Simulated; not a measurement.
# Si: energy and pressure over a range of volumes, part 2 of 2

Aim: scale the cell of Si up and down at fixed shape and fractional positions, and get the equilibrium volume and bulk modulus with LAPW, PAW and all-electron datasets made for the crystal.

DFT r²SCAN; a Materials Project cell. «Crystal datasets» are all-electron PAW datasets made for this crystal.

### Step 7. Volume × 1.02, LAPW

input.yaml reads:

```yaml
crystal:
  lattice:
    - [0.0, 2.7398772164, 2.7398772164]
    - [2.7398772164, 0.0, 2.7398772164]
    - [2.7398772164, 2.7398772164, 0.0]
  atoms:
    - { symbol: Si, position: [0.75, 0.75, 0.75] }
    - { symbol: Si, position: [0.5, 0.5, 0.5] }
kpoints:
  mp_grid: { grid: [10, 10, 10] }
scf:
  occupations: { method: fermi_dirac, width: 0.02 }
hamiltonian:
  xc: r2scan
  pseudopotentials: { kind: all_electron, lapw: { basis_error: 0.0005 } }
output:
  forces: true
  stress: true
  eigenvalues: true
```

Standard output, shortened:

```text
LAPW: plane waves up to 7.880 Å⁻¹, error target 5.0e-4 eV per atom; small_component_spin mean_spin; Si in spheres of 1.186 Å, 12 of its electrons in bands, Dirac shells []
[...]
Pseudopotentials: kind: all_electron
Pseudopotential: Si, LAPW, valence charge 12, Koelling and Harmon's equation, gaussian nucleus
Functional definition: r2SCAN
[...]
Crystal: 2 atoms, lattice volume = 41.136 Å³
Basis set: ecut = 236.58932593426152 eV, 331 PW (Γ), exchange–correlation at level 3
Bands: 16, of which v1, the nominal top of the filled ones, is band 12 counted from 1 (11 counted from 0)
Symmetry: 48 space group operations
Space group: Fd-3m (ITA 227), of the structure as read, at distance tolerance 3.5e-5 Å
k-points: 47 of 1000
[...]
SCF iter   1: F=—  HF=-15791.332130 eV  |F-HF|=—  |Δ(HF+E_count)|=         —  Δρ=3.99e-2  dr2=6.72e-1  dr2_τ=2.80e-2  ethr=2.79e-3  ⟨swp⟩=2.0  Hψ=5298  notcnv=0
[...]
SCF iter   6: F=-15791.344357 eV  HF=-15791.344357 eV  |F-HF|=4.34e-8  |Δ(HF+E_count)|=   5.06e-6  Δρ=2.77e-6  dr2=2.25e-9  dr2_τ=9.83e-10  ethr=9.41e-10  ⟨swp⟩=3.0  Hψ=2122  notcnv=0
[...]
SCF converged after 6 iterations
Free energy (F): -15791.344357 eV
[...]
E sigma→0 (E₀):  -15791.344357 eV
Fermi energy:    7.464155 eV
[...]
--- Forces (eV/Å), atoms counted from 1 ---
  atom   1  Si    -0.00000000    -0.00000000     0.00000000
  atom   2  Si    -0.00000000     0.00000000    -0.00000000
[...]
--- Stress (GPa, compression-positive) ---
       -1.806911       0.000000       0.000000
        0.000000      -1.806911       0.000000
        0.000000       0.000000      -1.806911
  P = ⅓ Tr σ = -1.8069 GPa (-18.069 kbar)
--- Band table (eV; the first three rows and the last of 47) ---
  k-point 0: bands = ["-130.6535", "-130.6464", "-84.8070", "-84.8070", "-84.8070", "-84.7909", "-84.7909", "-84.7909", "-5.2821", "7.0645", "7.0645", "7.0645", "9.7980", "9.7980", "9.7980", "10.7152"]
[...]
```

Run time: 5.8 s. Hardware: 1 thread, shared host.

Result: pressure -1.81 GPa; gap on the k mesh 0.81 eV.

### Step 8. Volume × 1.02, PAW

Edit input.yaml of step 7 so:

```diff
@@ -14,3 +14,3 @@
   xc: r2scan
-  pseudopotentials: { kind: all_electron, lapw: { basis_error: 0.0005 } }
+  pseudopotentials: { kind: paw }
 output:
@@ -19 +19,2 @@
   eigenvalues: true
+  efg: { contact_densities: true }
```

Standard output, shortened:

```text
[...]
Pseudopotentials: kind: paw
Pseudopotential: Si, paw, valence charge 4, recommended cutoff 500 eV (meta_gga)
Functional definition: r2SCAN
[...]
Crystal: 2 atoms, lattice volume = 41.136 Å³
Basis set: ecut = 500 eV, 1037 PW (Γ), exchange–correlation on 120×120×120 points (64 copies of the dense FFT grid, shifted against one another)
Bands: 8, of which v1, the nominal top of the filled ones, is band 4 counted from 1 (3 counted from 0)
Symmetry: 48 space group operations
Space group: Fd-3m (ITA 227), of the structure as read, at distance tolerance 3.5e-5 Å
k-points: 47 of 1000
[...]
SCF iter   1: F=—  HF=-1278.114442 eV  |F-HF|=—  |Δ(HF+E_count)|=         —  Δρ=3.08e-3  dr2=3.43e-3  dr2_τ=1.13e-2  ethr=1.77e-3  ⟨swp⟩=6.1  Hψ=3481  notcnv=0
[...]
E sigma→0 (E₀):  -1278.128232 eV
Fermi energy:    6.270535 eV
[...]
--- Forces (eV/Å), atoms counted from 1 ---
  atom   1  Si     0.00000000    -0.00000000    -0.00000000
  atom   2  Si     0.00000000    -0.00000000    -0.00000000
[...]
--- Stress (GPa, compression-positive) ---
       -1.815542       0.000000       0.000000
       -0.000000      -1.815542       0.000000
        0.000000       0.000000      -1.815542
  P = ⅓ Tr σ = -1.8155 GPa (-18.155 kbar)
--- PAW observables at the nuclei: V_zz in 10²¹ V/m², potentials from the cell's mean, atoms counted from 1 ---
  atom   1  Si V_zz =    +0.000000   η = 0.0000   by run symmetry: forbidden
            electrostatic potential = -1357.576487 V   contact ρ = 12789.110711 e/Å³
  atom   2  Si V_zz =    +0.000000   η = 0.0000   by run symmetry: forbidden
            electrostatic potential = -1357.576487 V   contact ρ = 12789.110711 e/Å³
--- Band table (eV; the first three rows and the last of 47) ---
  k-point 0: bands = ["-6.4730", "5.8725", "5.8725", "5.8725", "8.6033", "8.6033", "8.6033", "9.5217"]
[...]
```

It took 3.1 s on 1 thread, shared host.

Result: pressure -1.82 GPa; gap on the k mesh 0.81 eV.

### Step 9. Volume × 1.06, LAPW

input.yaml reads:

```yaml
crystal:
  lattice:
    - [0.0, 2.7752343705, 2.7752343705]
    - [2.7752343705, 0.0, 2.7752343705]
    - [2.7752343705, 2.7752343705, 0.0]
  atoms:
    - { symbol: Si, position: [0.75, 0.75, 0.75] }
    - { symbol: Si, position: [0.5, 0.5, 0.5] }
kpoints:
  mp_grid: { grid: [10, 10, 10] }
scf:
  occupations: { method: fermi_dirac, width: 0.02 }
hamiltonian:
  xc: r2scan
  pseudopotentials: { kind: all_electron, lapw: { basis_error: 0.0005 } }
output:
  forces: true
  stress: true
  eigenvalues: true
```

Standard output, shortened:

```text
LAPW: plane waves up to 7.728 Å⁻¹, error target 5.0e-4 eV per atom; small_component_spin mean_spin; Si in spheres of 1.202 Å, 12 of its electrons in bands, Dirac shells []
[...]
Pseudopotentials: kind: all_electron
Pseudopotential: Si, LAPW, valence charge 12, Koelling and Harmon's equation, gaussian nucleus
Functional definition: r2SCAN
[...]
Crystal: 2 atoms, lattice volume = 42.749 Å³
Basis set: ecut = 227.5367326426894 eV, 331 PW (Γ), exchange–correlation at level 3
Bands: 16, of which v1, the nominal top of the filled ones, is band 12 counted from 1 (11 counted from 0)
Symmetry: 48 space group operations
Space group: Fd-3m (ITA 227), of the structure as read, at distance tolerance 3.5e-5 Å
k-points: 47 of 1000
[...]
SCF iter   1: F=—  HF=-15791.293637 eV  |F-HF|=—  |Δ(HF+E_count)|=         —  Δρ=3.79e-2  dr2=6.27e-1  dr2_τ=2.03e-2  ethr=2.61e-3  ⟨swp⟩=2.0  Hψ=5294  notcnv=0
[...]
SCF iter   6: F=-15791.309726 eV  HF=-15791.309726 eV  |F-HF|=4.35e-8  |Δ(HF+E_count)|=   5.02e-6  Δρ=2.65e-6  dr2=2.04e-9  dr2_τ=8.31e-10  ethr=9.23e-10  ⟨swp⟩=3.0  Hψ=2147  notcnv=0
[...]
SCF converged after 6 iterations
Free energy (F): -15791.309726 eV
[...]
E sigma→0 (E₀):  -15791.309726 eV
Fermi energy:    7.058714 eV
[...]
--- Forces (eV/Å), atoms counted from 1 ---
  atom   1  Si    -0.00000000    -0.00000000    -0.00000000
  atom   2  Si    -0.00000000    -0.00000000     0.00000000
[...]
--- Stress (GPa, compression-positive) ---
       -4.953228      -0.000000      -0.000000
       -0.000000      -4.953228      -0.000000
       -0.000000      -0.000000      -4.953228
  P = ⅓ Tr σ = -4.9532 GPa (-49.532 kbar)
--- Band table (eV; the first three rows and the last of 47) ---
  k-point 0: bands = ["-131.1552", "-131.1494", "-85.3096", "-85.3096", "-85.3096", "-85.2958", "-85.2958", "-85.2958", "-5.4529", "6.6298", "6.6298", "6.6298", "9.3445", "9.3445", "9.3445", "9.8218"]
[...]
```

It took 5.7 s on 1 thread, shared host.

In short: pressure -4.95 GPa; gap on the k mesh 0.87 eV.

### Step 10. Volume × 1.06, PAW

Edit input.yaml of step 9 so:

```diff
@@ -14,3 +14,3 @@
   xc: r2scan
-  pseudopotentials: { kind: all_electron, lapw: { basis_error: 0.0005 } }
+  pseudopotentials: { kind: paw }
 output:
@@ -19 +19,2 @@
   eigenvalues: true
+  efg: { contact_densities: true }
```

Standard output, shortened:

```text
[...]
Pseudopotentials: kind: paw
Pseudopotential: Si, paw, valence charge 4, recommended cutoff 500 eV (meta_gga)
Functional definition: r2SCAN
[...]
Crystal: 2 atoms, lattice volume = 42.749 Å³
Basis set: ecut = 500 eV, 1067 PW (Γ), exchange–correlation on 120×120×120 points (64 copies of the dense FFT grid, shifted against one another)
Bands: 8, of which v1, the nominal top of the filled ones, is band 4 counted from 1 (3 counted from 0)
Symmetry: 48 space group operations
Space group: Fd-3m (ITA 227), of the structure as read, at distance tolerance 3.5e-5 Å
k-points: 47 of 1000
[...]
SCF iter   1: F=—  HF=-1278.082193 eV  |F-HF|=—  |Δ(HF+E_count)|=         —  Δρ=3.09e-3  dr2=4.45e-3  dr2_τ=9.83e-3  ethr=1.77e-3  ⟨swp⟩=6.2  Hψ=3474  notcnv=0
[...]
E sigma→0 (E₀):  -1278.093514 eV
Fermi energy:    5.909186 eV
[...]
--- Forces (eV/Å), atoms counted from 1 ---
  atom   1  Si    -0.00000000    -0.00000000    -0.00000000
  atom   2  Si    -0.00000000     0.00000000     0.00000000
[...]
--- Stress (GPa, compression-positive) ---
       -4.969521      -0.000000       0.000000
       -0.000000      -4.969521       0.000000
       -0.000000       0.000000      -4.969521
  P = ⅓ Tr σ = -4.9695 GPa (-49.695 kbar)
--- PAW observables at the nuclei: V_zz in 10²¹ V/m², potentials from the cell's mean, atoms counted from 1 ---
  atom   1  Si V_zz =    -0.000000   η = 0.0000   by run symmetry: forbidden
            electrostatic potential = -1356.995616 V   contact ρ = 12789.432137 e/Å³
  atom   2  Si V_zz =    -0.000000   η = 0.0000   by run symmetry: forbidden
            electrostatic potential = -1356.995616 V   contact ρ = 12789.432137 e/Å³
--- Band table (eV; the first three rows and the last of 47) ---
  k-point 0: bands = ["-6.5997", "5.4816", "5.4816", "5.4816", "8.1941", "8.1941", "8.1941", "8.6711"]
[...]
```

It took 3.1 s on 1 thread, shared host.

In short: pressure -4.97 GPa; gap on the k mesh 0.87 eV.

### Step 11. Volume × 1.06, crystal datasets

Edit input.yaml of step 10 so:

```diff
@@ -14,3 +14,3 @@
   xc: r2scan
-  pseudopotentials: { kind: paw }
+  pseudopotentials: { kind: all_electron, datasets: crystal }
 output:
```

Standard output, shortened:

```text
[...]
Pseudopotentials: kind: all_electron
Pseudopotential: Si, paw, valence charge 4, recommended cutoff 180 eV (normal), Koelling and Harmon's equation, gaussian nucleus
Functional definition: r2SCAN
[...]
Crystal: 2 atoms, lattice volume = 42.749 Å³
Basis set: ecut = 180 eV, 259 PW (Γ), exchange–correlation on 72×72×72 points (27 copies of the dense FFT grid, shifted against one another)
Bands: 8, of which v1, the nominal top of the filled ones, is band 4 counted from 1 (3 counted from 0)
Symmetry: 48 space group operations
Space group: Fd-3m (ITA 227), of the structure as read, at distance tolerance 3.5e-5 Å
k-points: 47 of 1000
[...]
SCF iter   1: F=—  HF=-15791.294345 eV  |F-HF|=—  |Δ(HF+E_count)|=         —  Δρ=4.22e-2  dr2=6.69e-1  dr2_τ=9.08e-3  ethr=7.23e-3  ⟨swp⟩=3.3  Hψ=2497  notcnv=0
[...]
  The terms above E_closure are by the made datasets' own strengths, without shells solved beside the bands.
--- Forces (eV/Å), atoms counted from 1 ---
  atom   1  Si    -0.00000000     0.00000000    -0.00000000
  atom   2  Si     0.00000000     0.00000000    -0.00000000
[...]
--- Stress (GPa, compression-positive) ---
       -4.959937      -0.000000      -0.000000
       -0.000000      -4.959937       0.000000
        0.000000       0.000000      -4.959937
  P = ⅓ Tr σ = -4.9599 GPa (-49.599 kbar)
--- PAW observables at the nuclei: V_zz in 10²¹ V/m², potentials from the cell's mean, atoms counted from 1 ---
  atom   1  Si V_zz =    -0.000000   η = 0.0000   by run symmetry: forbidden
            electrostatic potential = -1357.599049 V   contact ρ = 12794.968732 e/Å³
  atom   2  Si V_zz =    +0.000000   η = 0.0000   by run symmetry: forbidden
            electrostatic potential = -1357.599049 V   contact ρ = 12794.968732 e/Å³
--- Band table (eV; the first three rows and the last of 47) ---
  k-point 0: bands = ["-5.4530", "6.6297", "6.6297", "6.6297", "9.3444", "9.3444"]
[...]
```

Run time: 2.7 s. Hardware: 1 thread, shared host.

In short: pressure -4.96 GPa; gap on the k mesh 0.87 eV.

### Step 12. Fits

The rows at scale 1 come from earlier runs of the unscaled cell with the same settings.

| method | volume (Å³/atom) | F above the lowest (meV/atom) | pressure (GPa) | gap on the k mesh (eV) |
| --- | --- | --- | --- | --- |
| LAPW | 18.965 | 24.2 | 6.78 | 0.67 |
| LAPW | 19.761 | 2.6 | 2.07 | 0.75 |
| LAPW | 20.165 | 0.0 | 0.03 | 0.78 |
| LAPW | 20.568 | 2.3 | -1.81 | 0.81 |
| LAPW | 21.375 | 19.6 | -4.95 | 0.87 |
| PAW | 18.965 | 24.3 | 6.80 | 0.67 |
| PAW | 19.761 | 2.6 | 2.08 | 0.74 |
| PAW | 20.165 | 0.0 | 0.03 | 0.78 |
| PAW | 20.568 | 2.3 | -1.82 | 0.81 |
| PAW | 21.375 | 19.6 | -4.97 | 0.87 |
| crystal datasets | 18.965 | – | 6.77 | 0.67 |
| crystal datasets | 20.165 | – | 0.03 | 0.78 |
| crystal datasets | 21.375 | – | -4.96 | 0.87 |

### Step 13. Outcome

What follows sums up all 2 parts.

| quantity | value |
| --- | --- |
| equilibrium volume (LAPW) | 20.172 Å³/atom |
| bulk modulus (LAPW) | 97 GPa |
| its pressure derivative (LAPW) | 4.2 |
| equilibrium volume (PAW) | 20.171 Å³/atom |
| bulk modulus (PAW) | 97 GPa |
| its pressure derivative (PAW) | 4.2 |

By LAPW, the pressure vanishes at 20.17 Å³/atom (less than 0.1 % from the starting cell) and the bulk modulus there is 97 GPa (Birch-Murnaghan, third order). PAW's volume lies less than 0.01 % and its modulus +0.3 % from LAPW's. The gap goes from 0.67 eV at the smallest volume to 0.87 eV at the largest. No thermal or zero-point expansion is included.

These are semilocal Kohn-Sham gaps, which aren't the measured quantity. Such gaps usually fall short of the measured ones.
